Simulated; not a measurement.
## Y2C (R-3m)

These are results of DFT r2SCAN, scalar-relativistic, plane waves, PAW, not measurements.

Settings: cutoff 500 eV, Γ-centred mesh 15×15×15 on the computed 3-atom cell, Gaussian smearing of 0.10 eV; no spin polarisation.

The structure is relaxed at this level of theory with its symmetry kept. Whether it is the stable form of this composition wasn't checked.

```xyz
3
Lattice="1.8088 1.0443 6.1311 -1.8088 1.0443 6.1311 0.0000 -2.0887 6.1311" Properties=species:S:1:pos:R:3 pbc="T T T"
Y     0.0000    0.0000    4.7836
Y     0.0000    0.0000   13.6096
C     0.0000    0.0000    0.0000
```

Question: Density of states at the Fermi level?

Answer: 3.03 states/eV per cell.

Question: Löwdin character within 0.5 eV of the Fermi level?

Answer: Y 4d 80 %, Y 5s 8 %, unprojected 5 %.

Question: Bulk modulus?

Answer: 64 GPa.

Question: Its pressure derivative?

Answer: 4.2.

Cost: 6 runs of about 21 core-minutes in all, on Intel Xeon Platinum 8259CL (Skylake/Cascade Lake) (shared hosts).